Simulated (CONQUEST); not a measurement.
A run of CONQUEST 1.3:

File Conquest_input:

```
IO.Title BaAs2Pd2
IO.Coordinates coords.dat
IO.FractionalAtomicCoords T
IO.Iprint 2
IO.Iprint_init 1
General.NumberOfSpecies 3
General.PseudopotentialType hamann
AtomMove.TypeOfRun static
AtomMove.FullStress T
Grid.GridCutoff 120
DM.SolutionMethod diagon
Diag.MPMesh T
Diag.GammaCentred T
Diag.MPMeshX 6
Diag.MPMeshY 6
Diag.MPMeshZ 5
Diag.kT 0.00183747
minE.SCTolerance 1e-6
SC.MaxIters 100
IO.AtomChargeOutput T
IO.DumpChargeDensity T
IO.DumpESPot T
%block ChemicalSpeciesLabel
1 137.330 Ba
2 106.420 Pd
3 74.920 As
%endblock
```

coords.dat

```
    8.2697106940     0.0000000000     0.0000000000
    0.0000000000     8.2697106940     0.0000000000
    0.0000000000     0.0000000000    10.9329650272
5
  0.0000000000   0.0000000000   0.0000000000 1 T T T
  0.5000000000   0.0000000000   0.5000000000 2 T T T
  0.0000000000   0.5000000000   0.5000000000 2 T T T
  0.5000000000   0.5000000000   0.7247068400 3 T T T
  0.5000000000   0.5000000000   0.2752931600 3 T T T
```

Potentials or basis: PseudoDojo NC PBE, DZP, grid cutoff 120 Ha.

Command:

```console
$ OMP_NUM_THREADS=1 Conquest
```

Hardware: 1 thread of Intel(R) Xeon(R) Platinum 8488C (Sapphire Rapids) (shared host).

Problem. How long does it take, and how much memory?

Solution. Wall time 3.5 min on 1 thread of Intel(R) Xeon(R) Platinum 8488C (Sapphire Rapids) (shared host), peak memory 1.6 GiB. Counts: scf iterations 8, k points 92, basis 88.
